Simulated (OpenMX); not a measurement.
# TiS2 (P-3m1) in OpenMX: settings compared

Aim: see how the results for TiS2 move with the level of theory and the settings. Levels: LDA, PBE. Tasks: band structure, single point, equation of state.

Program: OpenMX 3.8.5. These are calculated values, not measurements. Logs are shortened: lines on timing, memory, paths and dates and some standing lists are left out, and cuts for length are marked.

**1. The crystal as given**

It takes space group P-3m1 (No. 164, trigonal). The conventional cell has a = 3.412 Å, b = 3.412 Å, c = 5.695 Å, α = 90.00°, β = 90.00°, γ = 120.00°. Ti (site symmetry -3m) is surrounded by 6 S at 2.43 Å. S (site symmetry 3m) is surrounded by 3 Ti at 2.43 Å.

**2. Band structure, LDA**

Input file TiS2.dat:

```
System.CurrrentDirectory             ./
System.Name                          TiS2
DATA.PATH                            ./DFT_DATA13
level.of.stdout                      1
level.of.fileout                     1
Species.Number                       2
<Definition.of.Atomic.Species
  Ti  Ti7.0-s3p2d2           Ti_CA13
  S   S7.0-s2p2d1f1          S_CA13
Definition.of.Atomic.Species>

Atoms.Number                         3
Atoms.SpeciesAndCoordinates.Unit     FRAC
<Atoms.SpeciesAndCoordinates
    1  Ti    0.0000000000    0.0000000000    0.0000000000   6.000  6.000
    2  S     0.6666666667    0.3333333333    0.7500000000   3.000  3.000
    3  S     0.3333333333    0.6666666667    0.2500000000   3.000  3.000
Atoms.SpeciesAndCoordinates>

Atoms.UnitVectors.Unit               Ang
<Atoms.UnitVectors
     3.4120000000    0.0000000000    0.0000000000
    -1.7060000000    2.9548786777    0.0000000000
     0.0000000000    0.0000000000    5.6950000000
Atoms.UnitVectors>

scf.XcType                           LDA
scf.SpinPolarization                 off
scf.ElectronicTemperature            580.226
scf.energycutoff                     400.0
scf.maxIter                          100
scf.EigenvalueSolver                 band
scf.Kgrid                            9 9 5
scf.Mixing.Type                      rmm-diisk
scf.Init.Mixing.Weight               0.05
scf.Min.Mixing.Weight                0.001
scf.Max.Mixing.Weight                0.3
scf.Mixing.History                   25
scf.Mixing.StartPulay                8
scf.criterion                        1.0e-8
scf.stress.tensor                    on
MD.Type                              nomd
Band.dispersion                      on
Band.Nkpath                          9
<Band.kpath
   11   0.000000  0.000000  0.000000    0.500000  0.000000  0.000000  G M
    7   0.500000  0.000000  0.000000    0.333333  0.333333  0.000000  M K
   13   0.333333  0.333333  0.000000    0.000000  0.000000  0.000000  K G
    6   0.000000  0.000000  0.000000    0.000000  0.000000  0.500000  G A
   11   0.000000  0.000000  0.500000    0.500000  0.000000  0.500000  A L
    7   0.500000  0.000000  0.500000    0.333333  0.333333  0.500000  L H
   13   0.333333  0.333333  0.500000    0.000000  0.000000  0.500000  H A
    6   0.500000  0.000000  0.500000    0.500000  0.000000  0.000000  L M
    6   0.333333  0.333333  0.000000    0.333333  0.333333  0.500000  K H
Band.kpath>
```

Potentials or basis: OpenMX 2013 LDA set, Ti7.0-s3p2d2, S7.0-s2p2d1f1, grid cutoff 400 Ry.

Run with:

```
> openmx TiS2.dat -nt 1 > TiS2.std
```

TiS2.out:

```text
Required cutoff energy (Ryd) for 3D-grids = 400.0000
      Used cutoff energy (Ryd) for 3D-grids = 410.2303, 410.2303, 417.5521
  Num. of grids of a-, b-, and c-axes = 36, 36, 70

  Num.Grid1.    36
  Num.Grid2.    36
  Num.Grid3.    70

  Cell_Volume =    387.470740225615 (Bohr^3)
  GridVol     =      0.004271061951 (Bohr^3)
  Cell vectors (bohr) of the grid cell (gtv)
    gtv_a =  0.179104029806,  0.000000000000,  0.000000000000
    gtv_b = -0.089552014903,  0.155108639732,  0.000000000000
    gtv_c =  0.000000000000,  0.000000000000,  0.153742707214
    |gtv_a| =  0.179104029806
    |gtv_b| =  0.179104029806
    |gtv_c| =  0.153742707214

***********************************************************

***********************************************************
                  SCF history at MD= 1
***********************************************************

   SCF=   1  NormRD=  1.000000000000  Uele= -19.930854221088
   SCF=   2  NormRD=  1.605675797305  Uele= -20.048332655718
   SCF=   3  NormRD=  1.536724681257  Uele= -20.066490160156
   SCF=   4  NormRD=  0.758698162362  Uele= -20.275186367619
   SCF=   5  NormRD=  0.506080121507  Uele= -20.326315574076
   SCF=   6  NormRD=  0.346621896510  Uele= -20.281655356697
   SCF=   7  NormRD=  0.237966262927  Uele= -20.295668643636
   SCF=   8  NormRD=  0.171277451133  Uele= -20.268574162694
   SCF=   9  NormRD=  0.288571207857  Uele= -20.322050508409
   SCF=  10  NormRD=  0.017215831818  Uele= -20.267687203611
   SCF=  11  NormRD=  0.007615119369  Uele= -20.261619913033
   SCF=  12  NormRD=  0.000440343960  Uele= -20.263059477585
   SCF=  13  NormRD=  0.000126816239  Uele= -20.262912712943
   SCF=  14  NormRD=  0.000005130856  Uele= -20.262902170906
   SCF=  15  NormRD=  0.000001243561  Uele= -20.262900550520
   SCF=  16  NormRD=  0.000000280575  Uele= -20.262900914200
   SCF=  17  NormRD=  0.000000038031  Uele= -20.262900991070
   SCF=  18  NormRD=  0.000000003281  Uele= -20.262901002848
   SCF=  19  NormRD=  0.000000002256  Uele= -20.262901003419

***********************************************************
        Total energy (Hartree) at MD = 1
***********************************************************

  Uele.        -20.262901003419

  Ukin.         31.160548087708
  UH0.        -972.876867173078
  UH1.           0.014032095886
  Una.         -44.196465126852
  Unl.           8.791004684662
  Uxc0.         -6.869330573924
  Uxc1.         -6.869330573924
  Ucore.       910.270416160921
  Uhub.          0.000000000000
  Ucs.           0.000000000000
  Uzs.           0.000000000000
  Uzo.           0.000000000000
  Uef.           0.000000000000
  UvdW           0.000000000000
  Utot.        -80.575992418600

  Note:
[... 19 lines left out ...]
  (see also PRB 72, 045121(2005) for the energy contributions)

  Chemical potential (Hartree)      -0.232648387032

***********************************************************
           Eigenvalues (Hartree) of SCF KS-eq.
***********************************************************

   Chemical Potential (Hatree) =  -0.23264838703215
   Number of States            =  24.00000000000005
   Eigenvalues
              Up-spin           Down-spin

   kloop=0
   k1=  -0.44444 k2=  -0.44445 k3=  -0.40000

    1   -2.33183329995673  -2.33183329995673
    2   -1.47276444217870  -1.47276444217870
    3   -1.46965469576128  -1.46965469576128
    4   -1.46851103706204  -1.46851103706204
    5   -0.67572899806744  -0.67572899806744
    6   -0.66463662373719  -0.66463662373719
[... 11 lines left out ...]
   18    0.00412557785968   0.00412557785968
   19    0.03948314285297   0.03948314285297
   [... 40 higher levels ...]

   kloop=1
   k1=  -0.44444 k2=  -0.44445 k3=  -0.20000

    1   -2.33182925447363  -2.33182925447363
    2   -1.47276107905835  -1.47276107905835
    3   -1.46966207305044  -1.46966207305044
    4   -1.46850378722609  -1.46850378722609
    5   -0.67392601718558  -0.67392601718558
    6   -0.66704314426918  -0.66704314426918
[... 11 lines left out ...]
   18    0.01932884225146   0.01932884225146
   19    0.05732978676319   0.05732978676319
   [... 40 higher levels ...]

   [... 200 further k-points ...]

   kloop=202
   k1=   0.00000 k2=  -0.00000 k3=   0.00000

    1   -2.33236005190147  -2.33236005190147
    2   -1.46930440612816  -1.46930440612816
    3   -1.46816138682376  -1.46816138682376
    4   -1.46816134864517  -1.46816134864517
    5   -0.73612656444389  -0.73612656444389
    6   -0.67363541307007  -0.67363541307007
[... 11 lines left out ...]
   18    0.00453470250055   0.00453470250055
   19    0.03616668152690   0.03616668152690
   [... 40 higher levels ...]

***********************************************************
                   Mulliken populations
***********************************************************

  Total spin moment (muB)   0.000000000

                    Up spin      Down spin     Sum           Diff
      1   Ti      5.753121357  5.753121357  11.506242715   0.000000000
      2    S      3.123439322  3.123439322   6.246878644   0.000000000
      3    S      3.123439321  3.123439321   6.246878642   0.000000000

 Sum of MulP: up   =    12.00000 down          =    12.00000
              total=    24.00000 ideal(neutral)=    24.00000

  Decomposed Mulliken populations

    1   Ti          Up spin      Down spin     Sum           Diff
            multiple
  s           0    1.001559489  1.001559489   2.003118979   0.000000000
   sum over m      1.001559489  1.001559489   2.003118979   0.000000000
  s           1    0.128388759  0.128388759   0.256777518   0.000000000
   sum over m      0.128388759  0.128388759   0.256777518   0.000000000
  s           2    0.014317760  0.014317760   0.028635520   0.000000000
   sum over m      0.014317760  0.014317760   0.028635520   0.000000000
   sum over m+mul  1.144266009  1.144266009   2.288532018   0.000000000
  px          0    0.986301115  0.986301115   1.972602230   0.000000000
  py          0    0.986301059  0.986301059   1.972602117   0.000000000
  pz          0    0.992467977  0.992467977   1.984935955   0.000000000
   sum over m      2.965070151  2.965070151   5.930140302   0.000000000
  px          1    0.091209124  0.091209124   0.182418248   0.000000000
  py          1    0.091209411  0.091209411   0.182418823   0.000000000
  pz          1    0.107650032  0.107650032   0.215300063   0.000000000
   sum over m      0.290068567  0.290068567   0.580137135   0.000000000
   sum over m+mul  3.255138718  3.255138718   6.510277437   0.000000000
  d3z^2-r^2   0    0.198050254  0.198050254   0.396100508   0.000000000
  dx^2-y^2    0    0.253415568  0.253415568   0.506831135   0.000000000
  dxy         0    0.253414898  0.253414898   0.506829796   0.000000000
  dxz         0    0.325031427  0.325031427   0.650062854   0.000000000
  dyz         0    0.325031379  0.325031379   0.650062759   0.000000000
   sum over m      1.354943526  1.354943526   2.709887052   0.000000000
  d3z^2-r^2   1   -0.004115046 -0.004115046  -0.008230092   0.000000000
  dx^2-y^2    1   -0.001784511 -0.001784511  -0.003569021   0.000000000
  dxy         1   -0.001784478 -0.001784478  -0.003568955   0.000000000
  dxz         1    0.003228574  0.003228574   0.006457149   0.000000000
  dyz         1    0.003228564  0.003228564   0.006457129   0.000000000
   sum over m     -0.001226896 -0.001226896  -0.002453791   0.000000000
   sum over m+mul  1.353716630  1.353716630   2.707433260   0.000000000

    2    S          Up spin      Down spin     Sum           Diff
            multiple
  s           0    0.920236217  0.920236217   1.840472435   0.000000000
   sum over m      0.920236217  0.920236217   1.840472435   0.000000000
  s           1    0.005772728  0.005772728   0.011545456   0.000000000
   sum over m      0.005772728  0.005772728   0.011545456   0.000000000
   sum over m+mul  0.926008945  0.926008945   1.852017891   0.000000000
  px          0    0.694290471  0.694290471   1.388580942   0.000000000
  py          0    0.694290895  0.694290895   1.388581791   0.000000000
  pz          0    0.707650370  0.707650370   1.415300740   0.000000000
   sum over m      2.096231736  2.096231736   4.192463473   0.000000000
  px          1    0.006677666  0.006677666   0.013355332   0.000000000
  py          1    0.006677573  0.006677573   0.013355146   0.000000000
  pz          1    0.009372142  0.009372142   0.018744284   0.000000000
   sum over m      0.022727381  0.022727381   0.045454762   0.000000000
   sum over m+mul  2.118959117  2.118959117   4.237918234   0.000000000
  d3z^2-r^2   0    0.014546393  0.014546393   0.029092785   0.000000000
  dx^2-y^2    0    0.012160331  0.012160331   0.024320663   0.000000000
  dxy         0    0.012160283  0.012160283   0.024320566   0.000000000
  dxz         0    0.012949643  0.012949643   0.025899286   0.000000000
  dyz         0    0.012949652  0.012949652   0.025899304   0.000000000
   sum over m      0.064766302  0.064766302   0.129532604   0.000000000
   sum over m+mul  0.064766302  0.064766302   0.129532604   0.000000000
  f5z^2-3r^2  0    0.002564826  0.002564826   0.005129653   0.000000000
  f5xz^2-xr^2 0    0.002010834  0.002010834   0.004021667   0.000000000
  f5yz^2-yr^2 0    0.002010892  0.002010892   0.004021783   0.000000000
  fzx^2-zy^2  0    0.005075228  0.005075228   0.010150456   0.000000000
  fxyz        0    0.005075162  0.005075162   0.010150324   0.000000000
  fx^3-3*xy^2 0   -0.001423289 -0.001423289  -0.002846579   0.000000000
  f3yx^2-y^3  0   -0.001608695 -0.001608695  -0.003217389   0.000000000
   sum over m      0.013704957  0.013704957   0.027409914   0.000000000
   sum over m+mul  0.013704957  0.013704957   0.027409914   0.000000000

    3    S          Up spin      Down spin     Sum           Diff
            multiple
  s           0    0.920236217  0.920236217   1.840472434   0.000000000
   sum over m      0.920236217  0.920236217   1.840472434   0.000000000
  s           1    0.005772728  0.005772728   0.011545456   0.000000000
   sum over m      0.005772728  0.005772728   0.011545456   0.000000000
   sum over m+mul  0.926008945  0.926008945   1.852017891   0.000000000
  px          0    0.694290471  0.694290471   1.388580941   0.000000000
  py          0    0.694290895  0.694290895   1.388581790   0.000000000
  pz          0    0.707650370  0.707650370   1.415300740   0.000000000
   sum over m      2.096231736  2.096231736   4.192463471   0.000000000
  px          1    0.006677666  0.006677666   0.013355332   0.000000000
  py          1    0.006677573  0.006677573   0.013355146   0.000000000
  pz          1    0.009372142  0.009372142   0.018744284   0.000000000
   sum over m      0.022727381  0.022727381   0.045454762   0.000000000
   sum over m+mul  2.118959116  2.118959116   4.237918233   0.000000000
  d3z^2-r^2   0    0.014546393  0.014546393   0.029092785   0.000000000
  dx^2-y^2    0    0.012160331  0.012160331   0.024320663   0.000000000
  dxy         0    0.012160283  0.012160283   0.024320566   0.000000000
  dxz         0    0.012949643  0.012949643   0.025899286   0.000000000
  dyz         0    0.012949652  0.012949652   0.025899304   0.000000000
   sum over m      0.064766302  0.064766302   0.129532604   0.000000000
   sum over m+mul  0.064766302  0.064766302   0.129532604   0.000000000
  f5z^2-3r^2  0    0.002564826  0.002564826   0.005129653   0.000000000
  f5xz^2-xr^2 0    0.002010834  0.002010834   0.004021667   0.000000000
  f5yz^2-yr^2 0    0.002010891  0.002010891   0.004021783   0.000000000
  fzx^2-zy^2  0    0.005075228  0.005075228   0.010150456   0.000000000
  fxyz        0    0.005075162  0.005075162   0.010150324   0.000000000
  fx^3-3*xy^2 0   -0.001423289 -0.001423289  -0.002846579   0.000000000
  f3yx^2-y^3  0   -0.001608695 -0.001608695  -0.003217389   0.000000000
   sum over m      0.013704957  0.013704957   0.027409914   0.000000000
   sum over m+mul  0.013704957  0.013704957   0.027409914   0.000000000

***********************************************************
       xyz-coordinates (Ang) and forces (Hartree/Bohr)
***********************************************************

<coordinates.forces
  3
    1    Ti     0.00000   0.00000   0.00000   0.000000000093 -0.000000000000  0.000000000098
    2     S     1.70600   0.98496   4.27125   0.000000003155 -0.000029346461  0.004748949848
    3     S    -0.00000   1.96992   1.42375  -0.000000003248  0.000029346461 -0.004748949855
coordinates.forces>

***********************************************************
       Fractional coordinates of the final structure
***********************************************************

     1     Ti     0.00000000000000   0.00000000000000   0.00000000000000
     2      S     0.66666666670000   0.33333333330000   0.75000000000000
     3      S     0.33333333330000   0.66666666670000   0.25000000000000
```

Run time: 4.2 min. Hardware: 1 thread of Intel Xeon Platinum 8488C (Sapphire Rapids), shared host; peak memory 0.94 GiB.

Results:

* Free energy: -2192.5910 eV
* Pressure: -5.9 GPa
* Largest force: 0.244 eV/Å
* Band gap along the path: none (metal or under the smearing width)
* Mulliken charges: Ti +0.49; S -0.25 e

Forces on the atoms (eV/Å):
```
Ti   0.000  0.000  0.000
S    0.000 -0.002  0.244
S    0.000  0.002 -0.244
```

Levels at the corners of the path, in eV from the Fermi level:
```tsv
point	band 10	band 11	band 12	band 13	band 14	band 15
Γ	0.06	0.14	0.14	0.41	0.41	0.82
M	-2.63	-2.63	-1.54	0.16	1.41	1.81
K	-2.61	-2.61	-2.30	1.05	1.70	1.70
Γ	0.06	0.14	0.14	0.41	0.41	0.82
A	-2.43	-0.03	-0.03	0.38	0.38	1.44
L	-2.80	-1.20	-1.18	-0.12	1.40	1.78
H	-3.02	-2.16	-2.16	1.07	1.37	1.37
A|L	-2.43	-0.03	-0.03	0.38	0.38	1.44
M|K	-2.63	-2.63	-1.54	0.16	1.41	1.81
H	-3.02	-2.16	-2.16	1.07	1.37	1.37
```

Caveat: Mulliken charges move with the basis; the basis of atomic orbitals isn't converged, which shifts pressures, moduli and gaps.

**3. Single point, LDA, 19.14 Å³/atom**

TiS2.dat: that of step 2 with these lines changed.

```diff
@@ -4,3 +4,3 @@
 level.of.stdout                      1
-level.of.fileout                     1
+level.of.fileout                     0
 Species.Number                       2
@@ -40,16 +40,2 @@
 scf.criterion                        1.0e-8
-scf.stress.tensor                    on
 MD.Type                              nomd
-Band.dispersion                      on
-Band.Nkpath                          9
-<Band.kpath
-   11   0.000000  0.000000  0.000000    0.500000  0.000000  0.000000  G M
-    7   0.500000  0.000000  0.000000    0.333333  0.333333  0.000000  M K
-   13   0.333333  0.333333  0.000000    0.000000  0.000000  0.000000  K G
-    6   0.000000  0.000000  0.000000    0.000000  0.000000  0.500000  G A
-   11   0.000000  0.000000  0.500000    0.500000  0.000000  0.500000  A L
-    7   0.500000  0.000000  0.500000    0.333333  0.333333  0.500000  L H
-   13   0.333333  0.333333  0.500000    0.000000  0.000000  0.500000  H A
-    6   0.500000  0.000000  0.500000    0.500000  0.000000  0.000000  L M
-    6   0.333333  0.333333  0.000000    0.333333  0.333333  0.500000  K H
-Band.kpath>
```

Potentials or basis: OpenMX 2013 LDA set, Ti7.0-s3p2d2, S7.0-s2p2d1f1, fixed grid of 36 × 36 × 70 points.

Run with:

```
> openmx TiS2.dat -nt 1 > TiS2.std
```

Run time: 3.5 min. Hardware: 1 thread of Intel Xeon Platinum 8488C (Sapphire Rapids), shared host; peak memory 0.94 GiB.

It converged, with:

| Quantity | Value |
| --- | --- |
| Free energy | -2192.5910 eV |
| Largest force | 0.244 eV/Å |
| Band gap on the k mesh | none (metal or under the smearing width) |
| Mulliken charges | Ti +0.49; S -0.25 e |

Caveat: Mulliken charges move with the basis; the basis of atomic orbitals isn't converged, which shifts pressures, moduli and gaps.

**4. Single point, LDA, 18.76 Å³/atom (volume scaled by 0.98)**

TiS2.dat: that of step 3 with these lines changed.

```diff
@@ -21,5 +21,5 @@
 <Atoms.UnitVectors
-     3.4120000000    0.0000000000    0.0000000000
-    -1.7060000000    2.9548786777    0.0000000000
-     0.0000000000    0.0000000000    5.6950000000
+     3.3890999812    0.0000000000    0.0000000000
+    -1.6945499906    2.9350466796    0.0000000000
+     0.0000000000    0.0000000000    5.6567773718
 Atoms.UnitVectors>
@@ -29,3 +29,2 @@
 scf.ElectronicTemperature            580.226
-scf.energycutoff                     400.0
 scf.maxIter                          100
@@ -41 +40,3 @@
 MD.Type                              nomd
+scf.Ngrid                            36 36 70
+scf.energycutoff                     400.0
```

Run with:

```
> openmx TiS2.dat -nt 1 > TiS2.std
```

Run time: 3.4 min. Hardware: 1 thread of Intel Xeon Platinum 8488C (Sapphire Rapids), shared host; peak memory 0.95 GiB.

It converged, with:

| Property | Result |
| --- | --- |
| Free energy | -2192.6268 eV |
| Largest force | 0.013 eV/Å |
| Band gap on the k mesh | none (metal or under the smearing width) |
| Mulliken charges | Ti +0.50; S -0.25 e |

Caveat: Mulliken charges move with the basis; the basis of atomic orbitals isn't converged, which shifts pressures, moduli and gaps.

**5. Single point, LDA, 19.52 Å³/atom (volume scaled by 1.02)**

TiS2.dat: that of step 4 with these lines changed.

```diff
@@ -21,5 +21,5 @@
 <Atoms.UnitVectors
-     3.3890999812    0.0000000000    0.0000000000
-    -1.6945499906    2.9350466796    0.0000000000
-     0.0000000000    0.0000000000    5.6567773718
+     3.4345966850    0.0000000000    0.0000000000
+    -1.7172983425    2.9744479810    0.0000000000
+     0.0000000000    0.0000000000    5.7327163309
 Atoms.UnitVectors>
```

Run with:

```
> openmx TiS2.dat -nt 1 > TiS2.std
```

Run time: 3.3 min. Hardware: 1 thread of Intel Xeon Platinum 8488C (Sapphire Rapids), shared host; peak memory 0.92 GiB.

Results (log left out):

```yaml
Free_energy: -2192.5429 eV
Largest_force: 0.457 eV/Å
Band_gap_on_the_k_mesh: none (metal or under the smearing width)
Mulliken_charges: Ti +0.49; S -0.25 e
```

Caveat: Mulliken charges move with the basis; the basis of atomic orbitals isn't converged, which shifts pressures, moduli and gaps.

(Continued in part 2 of 2.)
